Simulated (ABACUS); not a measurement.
# Sn2Ir: equation of state with PBE

Sn2Ir:

```
CELL_PARAMETERS angstrom
0.00000 3.16900 3.16900
3.16900 0.00000 3.16900
3.16900 3.16900 0.00000
ATOMIC_POSITIONS crystal
Ir 0.00000 0.00000 0.00000
Sn 0.75000 0.75000 0.75000
Sn 0.25000 0.25000 0.25000
```

| Quantity | Value |
| --- | --- |
| Program | ABACUS 3.10.1 |
| Task | equation of state |
| Functional | PBE |
| Potentials or basis | PseudoDojo NC SR 0.4.1 PBE standard |
| Cutoff | 993 eV |
| Density cutoff | 3973 eV |
| Basis | plane waves |
| k mesh | 7 × 7 × 7 |
| Occupations | fermi-dirac, width 0.05 eV |
| Spin | no spin polarisation |

```
Equilibrium volume                      : 22.23 Å³/atom
Bulk modulus                            : 105 GPa
Pressure derivative of the bulk modulus : 6.4
```

Energy against volume, from the lowest point:
```
volume (Å³/atom)  energy (meV/atom)
          19.944             100.37
          20.368              63.04
          20.792              35.50
          21.217              16.54
          21.641               5.04
          22.065               0.00
          22.490               0.59
```

All runs of the series together: 46 s on 4 threads of AMD EPYC 9R45 96-Core Processor (Zen 5) (shared host).

Spin-orbit coupling is left out, which matters for the levels of Ir. PBE usually gives volumes a little too large and moduli too small.
